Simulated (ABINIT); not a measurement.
## AlAs: single point with LDA

Crystal: AlAs.

```
As Al
1.0
     0.00000    2.81377    2.81377
     2.81377    0.00000    2.81377
     2.81377    2.81377    0.00000
As Al
1 1
Direct
  0.75000 0.75000 0.75000
  0.00000 0.00000 0.00000
```

The cell isn't the ideal one: cell relaxed.

```json
{"Program": "ABINIT 10.8.3 (patched build)", "Task": "single point", "Functional": "LDA", "Potentials or basis": "JTH PAW LDA v2.0", "Cutoff": "544 eV", "k mesh": "6 × 6 × 6", "Occupations": "fermi-dirac, width 0.05 eV", "Spin": "no spin polarisation", "Fine-grid cutoff": "1088.46 eV"}
```

```json
{
 "Pressure": "0.0 GPa",
 "Band gap on the k mesh": "1.32 eV, indirect (least direct gap 1.98 eV)",
 "Valence electrons inside the program's atomic spheres": "As 12.81; Al 0.76"
}
```

Levels at points of the mesh, in eV from the valence-band top:
```
           k point  band 5  band 6  band 7  band 8  band 9  band 10  band 11  band 12  band 13
(0.00, 0.00, 0.00)  -34.48  -12.02    0.00    0.00    0.00     1.98     4.29     4.29     4.29
(0.50, 0.00, 0.00)  -34.48  -10.57   -5.67   -0.84   -0.84     2.07     4.66     4.66     7.62
(0.50, 0.50, 0.00)  -34.48  -10.01   -5.51   -2.21   -2.21     1.32     2.21    10.33    10.33
```

It took 8.9 s on 1 thread of Intel(R) Xeon(R) Processor @ 2.70GHz, on a shared host, peak memory 0.09 GiB.

A k mesh can miss the band edges.
